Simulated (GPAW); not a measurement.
# SiC (Moissanite 3C) (F-43m) in GPAW: further runs

One crystal, SiC (Moissanite 3C), is run at these levels: LDA, PBE; tasks: dielectric tensor, G0W0 quasiparticle levels.

All numbers are computed with GPAW 26.7.0; they aren't measurements. Logs are shortened: lines on timing, memory, paths and dates and some standing lists are left out, and cuts for length are marked. The log counts tension as positive stress, the text compression.

**Experimental background.**

From “Insight into the structural, elastic and electronic properties of a new orthorhombic 6O-SiC polytype”, 2020, pmc:7200658, for a bulk crystal of SiC: band gap 2.4 eV (indirect).

From “Infrared properties of SiC particles”, 1999, arxiv:astro-ph/9903031, for a bulk crystal of SiC: high-frequency dielectric constant 6.49.

The runs below are set against these values where they give the same quantity.

## Step 1: Starting point

The structure is cubic, space group F-43m (No. 216). The conventional cell has a = 4.358 Å, b = 4.358 Å, c = 4.358 Å, α = 90.00°, β = 90.00°, γ = 90.00°. Si (site symmetry -43m) has 4 C at 1.89 Å as nearest neighbours. C (site symmetry -43m) is surrounded by 4 Si at 1.89 Å.

## Step 2: Dielectric tensor, LDA

Input file run.py:

```python
import numpy as np
from ase import Atoms
from ase.dft.bandgap import bandgap
from ase.io import write
from gpaw import GPAW, PW
from gpaw.response.df import DielectricFunction

atoms = Atoms(['Si', 'C'],
              cell=[[0.0, 2.179, 2.179],
                    [2.179, 0.0, 2.179],
                    [2.179, 2.179, 0.0]],
              scaled_positions=[[0.0, 0.0, 0.0],
                                [0.75, 0.75, 0.75]],
              pbc=True)

calc = GPAW(mode=PW(600),
            xc='LDA',
            kpts={'size': (8, 8, 8), 'gamma': True},
            occupations={'name': 'fermi-dirac', 'width': 0.001},
            nbands=11,
            convergence={'density': 1e-06},
            maxiter=150,
            txt='gpaw.txt')
atoms.calc = calc
energy = atoms.get_potential_energy()
calc.write('gs.gpw')
write('result.traj', atoms)
print(f'Energy: {energy:.6f} eV')
print('Fermi level:', round(calc.get_fermi_level(), 4), 'eV')
print(f'Gap: {bandgap(calc)[0]:.4f} eV, direct: {bandgap(calc, direct=True)[0]:.4f} eV')

for size in [(19, 19, 19), (26, 26, 26)]:
    name = 'x'.join(str(n) for n in size)
    dense = calc.fixed_density(kpts={'size': size, 'gamma': True},
                               nbands=30, convergence={'bands': 24, 'eigenstates': 1e-7},
                               update_fermi_level=True, txt=f'dense-{name}.txt')
    dense.write(f'{name}.gpw', mode='all')
    df = DielectricFunction(f'{name}.gpw', frequencies=np.array([0.0]), hilbert=False, eta=0.001,
                            ecut=80, nbands=24, intraband=False, txt=f'df-{name}.txt')
    for xc in ['RPA', 'LR0.3', 'ALDA']:
        for direction in ['x', 'y', 'z', [0, 1, 1], [1, 0, 1], [1, 1, 0]]:
            e0, e = df.get_macroscopic_dielectric_constant(xc=xc, direction=direction)
            print(f'{name} {xc} {direction}: {e0:.4f} without, {e:.4f} with local fields')
```

Potentials or basis: the program's PAW data sets (release 1.2.1) made for this functional, pw.

Command:

```console
$ OMP_NUM_THREADS=1 python run.py
```

gpaw.txt:

```text
__  _  _
 | _ |_)|_||  |
 |__||  | ||/\| - 26.7.0

Input parameters:
  mode=PW(ecut=600.0),
  convergence={'density': 1e-06},
  kpts=MonkhorstPack(size=(8, 8, 8), gamma=True),
  maxiter=150,
  nbands=11,
  occupations=Occupations(name='fermi-dirac', width=0.001),
  xc=XC(name='LDA')

Diagonalizing LCAO Hamiltonian
Converting LCAO to pw mode

                 C

       Si

Atoms  # Å, Bohr magnetons
|   | symbol |        x |        y |        z |    initial magnetic moments |
|---|--------|----------|----------|----------|-----------------------------|
| 0 |     Si | 0.000000 | 0.000000 | 0.000000 | ( 0.0000,  0.0000,  0.0000) |
| 1 |      C | 3.268500 | 3.268500 | 3.268500 | ( 0.0000,  0.0000,  0.0000) |

Unit cell  # Å
| periodic |        x |        y |        z |  lengths |    angles |
|----------|----------|----------|----------|----------|-----------|
|      yes | 0.000000 | 2.179000 | 2.179000 | 3.081571 | 60.000000 |
|      yes | 2.179000 | 0.000000 | 2.179000 | 3.081571 | 60.000000 |
|      yes | 2.179000 | 2.179000 | 0.000000 | 3.081571 | 60.000000 |

Number of symmetries: 24
Symmetry operations  # r_c * U_cc + t_c -> r_c
|    | kind |            matrix            |
|----|------|------------------------------|
|  0 |  E   |  1, 0, 0,  0, 1, 0,  0, 0, 1 |
|  1 |  σ   |  1, 0, 0,  0, 0, 1,  0, 1, 0 |
|  2 |  σ   |  1, 0,-1,  0, 1,-1,  0, 0,-1 |
|  3 |  C3  |  1, 0,-1,  0, 0,-1,  0, 1,-1 |
|  4 |  C3  |  1,-1, 0,  0,-1, 1,  0,-1, 0 |
|  5 |  σ   |  1,-1, 0,  0,-1, 0,  0,-1, 1 |
|  6 |  σ   |  0, 1, 0,  1, 0, 0,  0, 0, 1 |
|  7 |  C3  |  0, 1, 0,  0, 0, 1,  1, 0, 0 |
|  8 |  C2  |  0, 1,-1,  1, 0,-1,  0, 0,-1 |
|  9 |  S4  |  0, 1,-1,  0, 0,-1,  1, 0,-1 |
| 10 |  C3  |  0, 0, 1,  1, 0, 0,  0, 1, 0 |
| 11 |  σ   |  0, 0, 1,  0, 1, 0,  1, 0, 0 |
| 12 |  S4  |  0, 0,-1,  1, 0,-1,  0, 1,-1 |
| 13 |  C3  |  0, 0,-1,  0, 1,-1,  1, 0,-1 |
| 14 |  S4  |  0,-1, 1,  1,-1, 0,  0,-1, 0 |
| 15 |  C2  |  0,-1, 1,  0,-1, 0,  1,-1, 0 |
| 16 |  C3  |  0,-1, 0,  1,-1, 0,  0,-1, 1 |
| 17 |  S4  |  0,-1, 0,  0,-1, 1,  1,-1, 0 |
| 18 |  S4  | -1, 1, 0, -1, 0, 1, -1, 0, 0 |
| 19 |  C3  | -1, 1, 0, -1, 0, 0, -1, 0, 1 |
| 20 |  C3  | -1, 0, 1, -1, 1, 0, -1, 0, 0 |
| 21 |  S4  | -1, 0, 1, -1, 0, 0, -1, 1, 0 |
| 22 |  σ   | -1, 0, 0, -1, 1, 0, -1, 0, 1 |
| 23 |  C2  | -1, 0, 0, -1, 0, 1, -1, 1, 0 |

BZ-sampling:
  Number of BZ points: 512
  Number of IBZ points: 29

  Monkhorst-Pack size: [8, 8, 8]
  Monkhorst-Pack shift: [0.0625, 0.0625, 0.0625]

K-points  # in reciprocal-cell coordinates
|     |                                coordinates |     weight |
|-----|--------------------------------------------|------------|
|   0 | (  0.00000000,   0.00000000,   0.00000000) | 0.00195312 |
|   1 | (  0.12500000,   0.12500000,   0.00000000) | 0.01171875 |
|   2 | (  0.12500000,   0.12500000,   0.12500000) | 0.01562500 |
|   3 | (  0.25000000,   0.12500000,   0.12500000) | 0.02343750 |
|   4 | (  0.25000000,   0.25000000,   0.00000000) | 0.01171875 |
|   5 | (  0.25000000,   0.25000000,   0.12500000) | 0.04687500 |
|   6 | (  0.25000000,   0.25000000,   0.25000000) | 0.01562500 |
|   7 | (  0.37500000,   0.25000000,  -0.37500000) | 0.04687500 |
|   8 | (  0.37500000,   0.25000000,   0.12500000) | 0.04687500 |
|   9 | (  0.37500000,   0.25000000,   0.25000000) | 0.04687500 |
| ... |                                            |            |
|  28 | (  0.50000000,   0.50000000,   0.50000000) | 0.00781250 |

Plane wave coefficients: 701
Cutoff: 600.0 eV

Spin-components: 1 (collinear spins)
Bands:           11
Projectors:      10
Spin-degeneracy: 2
Datatype:        complex128

Parallelization:
  kpt:    1
  domain: 1
  band:   1

Density:
  Valence electrons: 8.0
  Components: 1
  Grid points: [18 18 18]
  Charge: 0.0  # |e|

Potential:
  Grid points: [18 18 18]

species:
  Si:
    name:    Silicon
    Z:       14.0
    valence: 4
    core:    10
    charge:  0.0  # [|e|]
    compensation charges:
      type: gauss
      rc: 0.33  # [Å]
      lmax: 2
    cutoffs:
      filter: 1.86  # [Å]
      core: 2.06  # [Å]
    projectors
    | kind |    occ | energy [eV] | rcut [Å] |
    |------|--------|-------------|----------|
    |   3s |  2.000 |     -10.878 |    1.058 |
    |   3p |  2.000 |      -4.162 |    1.058 |
    |    s |        |      16.334 |    1.058 |
    |    p |        |      23.049 |    1.058 |
    |    d |        |       0.000 |    1.058 |

    Using partial waves for Si as LCAO basis

  C:
    name:    Carbon
    Z:       6.0
    valence: 4
    core:    2
    charge:  0.0  # [|e|]
    compensation charges:
      type: gauss
      rc: 0.20  # [Å]
      lmax: 2
    cutoffs:
      filter: 1.14  # [Å]
      core: 1.14  # [Å]
    projectors
    | kind |    occ | energy [eV] | rcut [Å] |
    |------|--------|-------------|----------|
    |   2s |  2.000 |     -13.639 |    0.635 |
    |   2p |  2.000 |      -5.414 |    0.635 |
    |    s |        |      13.573 |    0.635 |
    |    p |        |      21.797 |    0.635 |
    |    d |        |       0.000 |    0.635 |

    Using partial waves for C as LCAO basis

Reference energy: -8877.515721  # eV

eigensolver:
  PPCG
  Converge bands: occupied
  niter=2

density mixing:
  MSR1-Mixer
  Pratt-step length: 0.05
  Maximum mixing coefficient: 0.75
  Old densities: 10
  SVD Regularization: 0.005
  Good broyden scale: 1.0
  Trust region scale: 1.0
  Backstep threshold: 4.0
  History deletion threshold: 6.0
  Fourier metric: weight=20.0, sigma=0.015

occupation numbers:
  Fermi-Dirac:
    width: 0.0010  # eV

poisson solver:
  ecut: 4800.0  # eV

xc functional:
  name: None

convergence criteria:
- Maximum integral of absolute [dens]ity change: 1e-06 electrons / valence electron
- Maximum [total energy] change in last 3 cyles: 0.0005 eV / valence electron
- Maximum integral of absolute [eigenst]ate change: 4e-08 eV^2 / valence electron
maximum number of iterations: 150

SCF iterations
|iter     | |      energy | eigst |  dens |
|---------|-|-------------|-------|-------|
|iter:   1| |  -18.362371 | -0.14 |       |
|iter:   2| |  -17.960204 | -2.42 | -0.56 |
|iter:   3| |  -16.595832 | -1.01 | -0.60 |
|iter:   4| |  -16.589095 | -2.99 | -1.33 |
|iter:   5| |  -16.589721 | -3.67 | -1.71 |
|iter:   6| |  -16.589776c| -5.58 | -2.63 |
|iter:   7| |  -16.589779c| -6.99 | -3.40 |
|iter:   8| |  -16.589779c| -7.90c| -4.19 |
|iter:   9| |  -16.589779c| -8.98c| -5.52 |
|iter:  10| |  -16.589779c|-10.02c| -6.06c|

Converged in 10 steps
Energy contributions relative to reference atoms: (reference = -8877.515721)

Energy contributions:
  Kinetic:          16.464986
  Coulomb:         -13.867681
  Zero:             -0.017699
  External:          0.000000
  Xc:              -19.169385
  Entropy:          -0.000000
  Spinorbit:         0.000000
  ----------------------------
  Free energy:     -16.589779
  Extrapolated:    -16.589779

dipole moment: (-8.052837, -8.052837, -8.052837)  # |e|*Ang

Fermi level: 9.193
Eigenvalues  # (at kpt = [0.000, 0.000, 0.000])
| band index |      eig [eV] | occ [0-2] |
|------------|---------------|-----------|
|          0 |        -7.312 |     2.000 |
|          1 |         8.015 |     2.000 |
|          2 |         8.015 |     2.000 |
|          3 |         8.015 |     2.000 |
|          4 |        14.352 |     0.000 |
|          5 |        15.218 |     0.000 |
|          6 |        15.218 |     0.000 |
|          7 |        15.218 |     0.000 |
|          8 |        22.501 |     0.000 |
|          9 |        22.501 |     0.000 |
|         10 |        24.185 |     0.000 |

Gap: 1.312 eV
Transition (v -> c):
  (s=0, k=0, n=3, [0.00, 0.00, 0.00]) -> (s=0, k=24, n=4, [0.50, 0.50, 0.00])
Direct/indirect transitions are different
Direct gap: 4.508 eV
Transition at: (s=0, k=24, n=3, [0.50, 0.50, 0.00])
# Writing to gs.gpw (mode='')
```

It took 5.2 min on 1 thread of Arm Neoverse V1, shared host; peak memory 0.71 GiB.

Results:

```
Free energy                             : -16.5898 eV
Band gap on the k mesh                  : 1.31 eV, indirect (least direct gap 4.51 eV)
Electronic dielectric tensor (diagonal) : 6.73
```

Electronic dielectric tensor:
```
6.73 0.00 0.00
0.00 6.73 0.00
0.00 0.00 6.73
```

Caveat: the long-wavelength limit can be off by a per cent or two.

## Step 3: G0W0 quasiparticle levels, PBE

Input file run.py:

```python
import json
import numpy as np
from ase import Atoms
from ase.dft.bandgap import bandgap
from ase.io import write
from gpaw import GPAW, PW
from gpaw.response.g0w0 import G0W0

atoms = Atoms(['Si', 'C'],
              cell=[[0.0, 2.179, 2.179],
                    [2.179, 0.0, 2.179],
                    [2.179, 2.179, 0.0]],
              scaled_positions=[[0.0, 0.0, 0.0],
                                [0.75, 0.75, 0.75]],
              pbc=True)

calc = GPAW(mode=PW(600),
            xc='PBE',
            kpts={'size': (6, 6, 6), 'gamma': True},
            occupations={'name': 'fermi-dirac', 'width': 0.001},
            nbands=11,
            convergence={'density': 1e-06},
            maxiter=150,
            txt='gpaw.txt')
atoms.calc = calc
energy = atoms.get_potential_energy()
calc.write('gs.gpw')
write('result.traj', atoms)
print(f'Energy: {energy:.6f} eV')
print('Fermi level:', round(calc.get_fermi_level(), 4), 'eV')
print(f'Gap: {bandgap(calc)[0]:.4f} eV, direct: {bandgap(calc, direct=True)[0]:.4f} eV')

calc.diagonalize_full_hamiltonian(nbands=90)
calc.write('full.gpw', mode='all')

ibz = calc.get_ibz_k_points()
gap, vbm, cbm = bandgap(calc, output=None)
gap, direct, _ = bandgap(calc, direct=True, output=None)
gamma = int(np.abs(ibz).sum(1).argmin())
kpts = sorted({gamma, vbm[1], cbm[1], direct[1]})
gw = G0W0(calc='full.gpw',
          filename='gw',
          ecut=150,
          ecut_extrapolation=True,
          relbands=(-2, 2),
          kpts=kpts,
          integrate_gamma='WS',
          ppa=True)
gw.calculate()
results = {mode: {key: np.asarray(r[key]).tolist() for key in ['f', 'eps', 'vxc', 'exx', 'sigma', 'Z', 'qp', 'sigma_eskn']}
           for mode, r in gw.all_results.items()}
json.dump({'kpts': ibz[kpts].tolist(), 'results': results}, open('gw.json', 'w'))
for mode, r in results.items():
    f, qp = np.array(r['f']), np.array(r['qp'])
    print(mode, 'quasiparticle energies (eV):')
    print(qp.round(3))
    print(mode, 'gap:', round(qp[f < 0.5].min() - qp[f > 0.5].max(), 4), 'eV')
```

Potentials or basis: GPAW PAW data sets (gpaw-data 1.2.1), pw.

Command:

```console
$ OMP_NUM_THREADS=1 python run.py
```

gpaw.txt:

```text
__  _  _
 | _ |_)|_||  |
 |__||  | ||/\| - 26.7.0

Input parameters:
  mode=PW(ecut=600.0),
  convergence={'density': 1e-06},
  kpts=MonkhorstPack(size=(6, 6, 6), gamma=True),
  maxiter=150,
  nbands=11,
  occupations=Occupations(name='fermi-dirac', width=0.001),
  xc=XC(name='PBE')

Diagonalizing LCAO Hamiltonian
Converting LCAO to pw mode

                 C

       Si

Atoms  # Å, Bohr magnetons
|   | symbol |        x |        y |        z |    initial magnetic moments |
|---|--------|----------|----------|----------|-----------------------------|
| 0 |     Si | 0.000000 | 0.000000 | 0.000000 | ( 0.0000,  0.0000,  0.0000) |
| 1 |      C | 3.268500 | 3.268500 | 3.268500 | ( 0.0000,  0.0000,  0.0000) |

Unit cell  # Å
| periodic |        x |        y |        z |  lengths |    angles |
|----------|----------|----------|----------|----------|-----------|
|      yes | 0.000000 | 2.179000 | 2.179000 | 3.081571 | 60.000000 |
|      yes | 2.179000 | 0.000000 | 2.179000 | 3.081571 | 60.000000 |
|      yes | 2.179000 | 2.179000 | 0.000000 | 3.081571 | 60.000000 |

Number of symmetries: 24
Symmetry operations  # r_c * U_cc + t_c -> r_c
|    | kind |            matrix            |
|----|------|------------------------------|
|  0 |  E   |  1, 0, 0,  0, 1, 0,  0, 0, 1 |
|  1 |  σ   |  1, 0, 0,  0, 0, 1,  0, 1, 0 |
|  2 |  σ   |  1, 0,-1,  0, 1,-1,  0, 0,-1 |
|  3 |  C3  |  1, 0,-1,  0, 0,-1,  0, 1,-1 |
|  4 |  C3  |  1,-1, 0,  0,-1, 1,  0,-1, 0 |
|  5 |  σ   |  1,-1, 0,  0,-1, 0,  0,-1, 1 |
|  6 |  σ   |  0, 1, 0,  1, 0, 0,  0, 0, 1 |
|  7 |  C3  |  0, 1, 0,  0, 0, 1,  1, 0, 0 |
|  8 |  C2  |  0, 1,-1,  1, 0,-1,  0, 0,-1 |
|  9 |  S4  |  0, 1,-1,  0, 0,-1,  1, 0,-1 |
| 10 |  C3  |  0, 0, 1,  1, 0, 0,  0, 1, 0 |
| 11 |  σ   |  0, 0, 1,  0, 1, 0,  1, 0, 0 |
| 12 |  S4  |  0, 0,-1,  1, 0,-1,  0, 1,-1 |
| 13 |  C3  |  0, 0,-1,  0, 1,-1,  1, 0,-1 |
| 14 |  S4  |  0,-1, 1,  1,-1, 0,  0,-1, 0 |
| 15 |  C2  |  0,-1, 1,  0,-1, 0,  1,-1, 0 |
| 16 |  C3  |  0,-1, 0,  1,-1, 0,  0,-1, 1 |
| 17 |  S4  |  0,-1, 0,  0,-1, 1,  1,-1, 0 |
| 18 |  S4  | -1, 1, 0, -1, 0, 1, -1, 0, 0 |
| 19 |  C3  | -1, 1, 0, -1, 0, 0, -1, 0, 1 |
| 20 |  C3  | -1, 0, 1, -1, 1, 0, -1, 0, 0 |
| 21 |  S4  | -1, 0, 1, -1, 0, 0, -1, 1, 0 |
| 22 |  σ   | -1, 0, 0, -1, 1, 0, -1, 0, 1 |
| 23 |  C2  | -1, 0, 0, -1, 0, 1, -1, 1, 0 |

BZ-sampling:
  Number of BZ points: 216
  Number of IBZ points: 16

  Monkhorst-Pack size: [6, 6, 6]
  Monkhorst-Pack shift: [0.08333333333333333, 0.08333333333333333, 0.08333333333333333]

[... 60 lines left out ...]
    |    d |        |       0.000 |    1.058 |

    Using partial waves for Si as LCAO basis

  C:
    name:    Carbon
    Z:       6.0
    valence: 4
    core:    2
    charge:  0.0  # [|e|]
    compensation charges:
      type: gauss
      rc: 0.20  # [Å]
      lmax: 2
    cutoffs:
      filter: 1.14  # [Å]
      core: 1.14  # [Å]
    projectors
    | kind |    occ | energy [eV] | rcut [Å] |
    |------|--------|-------------|----------|
    |   2s |  2.000 |     -13.751 |    0.635 |
    |   2p |  2.000 |      -5.284 |    0.635 |
    |    s |        |      13.461 |    0.635 |
    |    p |        |      21.927 |    0.635 |
    |    d |        |       0.000 |    0.635 |

    Using partial waves for C as LCAO basis

Reference energy: -8913.972366  # eV

eigensolver:
  PPCG
  Converge bands: occupied
  niter=2

density mixing:
  MSR1-Mixer
  Pratt-step length: 0.05
  Maximum mixing coefficient: 0.75
  Old densities: 10
  SVD Regularization: 0.005
  Good broyden scale: 1.0
  Trust region scale: 1.0
  Backstep threshold: 4.0
  History deletion threshold: 6.0
  Fourier metric: weight=20.0, sigma=0.015

occupation numbers:
  Fermi-Dirac:
    width: 0.0010  # eV

poisson solver:
  ecut: 4800.0  # eV

xc functional:
  name: PBE with 2 nearest neighbor stencil

convergence criteria:
- Maximum integral of absolute [dens]ity change: 1e-06 electrons / valence electron
- Maximum [total energy] change in last 3 cyles: 0.0005 eV / valence electron
- Maximum integral of absolute [eigenst]ate change: 4e-08 eV^2 / valence electron
maximum number of iterations: 150

SCF iterations
|iter     | |      energy | eigst |  dens |
|---------|-|-------------|-------|-------|
|iter:   1| |  -16.585414 | -0.16 |       |
|iter:   2| |  -16.208713 | -2.46 | -0.56 |
|iter:   3| |  -14.951904 | -1.01 | -0.61 |
|iter:   4| |  -14.957616 | -2.95 | -1.32 |
|iter:   5| |  -14.960958 | -3.50 | -1.68 |
|iter:   6| |  -14.961025c| -5.51 | -2.68 |
|iter:   7| |  -14.961031c| -6.69 | -3.26 |
|iter:   8| |  -14.961031c| -8.32c| -4.13 |
|iter:   9| |  -14.961031c| -8.52c| -5.07 |
|iter:  10| |  -14.961031c| -9.42c| -5.68 |
|iter:  11| |  -14.961031c|-10.97c| -6.70c|

Converged in 11 steps
Energy contributions relative to reference atoms: (reference = -8913.972366)

Energy contributions:
  Kinetic:          16.277497
  Coulomb:         -13.684712
  Zero:             -0.018025
  External:          0.000000
  Xc:              -17.535791
  Entropy:          -0.000000
  Spinorbit:         0.000000
  ----------------------------
  Free energy:     -14.961031
  Extrapolated:    -14.961031

dipole moment: (-8.050191, -8.050191, -8.050191)  # |e|*Ang

Fermi level: 9.457
Eigenvalues  # (at kpt = [0.000, 0.000, 0.000])
| band index |      eig [eV] | occ [0-2] |
|------------|---------------|-----------|
|          0 |        -7.160 |     2.000 |
|          1 |         8.257 |     2.000 |
|          2 |         8.257 |     2.000 |
|          3 |         8.257 |     2.000 |
|          4 |        14.517 |     0.000 |
|          5 |        15.551 |     0.000 |
|          6 |        15.551 |     0.000 |
|          7 |        15.551 |     0.000 |
|          8 |        22.763 |     0.000 |
|          9 |        22.763 |     0.000 |
|         10 |        24.743 |     0.000 |

Gap: 1.344 eV
Transition (v -> c):
  (s=0, k=0, n=3, [0.00, 0.00, 0.00]) -> (s=0, k=12, n=4, [0.50, 0.50, 0.00])
Direct/indirect transitions are different
Direct gap: 4.539 eV
Transition at: (s=0, k=12, n=3, [0.50, 0.50, 0.00])
# Writing to gs.gpw (mode='')

Matrix size: 701x701
# Writing to full.gpw (mode='all')
```

Run time: 3.7 min. Hardware: 1 thread of Arm Neoverse V1, shared host; peak memory 0.33 GiB.

What came out:

| Quantity | Value |
| --- | --- |
| Free energy | -14.9610 eV |
| Band gap on the k mesh, mean-field level | 1.34 eV, indirect (least direct gap 4.54 eV) |
| Quasiparticle gap | 2.27 eV |
| Least direct quasiparticle gap | 5.68 eV |

Caveat: the k mesh is coarse; the quasiparticle gap is taken among the few k points that were corrected; the long-wavelength limit can be off by a per cent or two.

## Step 4: How close it comes

Step 2. Against the measured gap of SiC, 2.4 eV (indirect; quoted in “Insight into the structural, elastic and electronic properties of a new orthorhombic 6O-SiC polytype”, 2020, pmc:7200658), the calculated 1.31 eV is off by -1.09 eV. The value is that of LDA on a finite k mesh, which can miss the band edges, without temperature or zero-point motion. Semilocal functionals fall short of measured gaps as a rule. Measured high-frequency dielectric constant of SiC: 6.49 (quoted in “Infrared properties of SiC particles”, 1999, arxiv:astro-ph/9903031). This calculation gives 6.73 (+3.7 %).

Step 3. Measured gap of SiC: 2.4 eV (indirect; quoted in “Insight into the structural, elastic and electronic properties of a new orthorhombic 6O-SiC polytype”, 2020, pmc:7200658). This calculation gives 2.27 eV (-0.13 eV). The value is that of G0W0 on PBE, without temperature or zero-point motion.
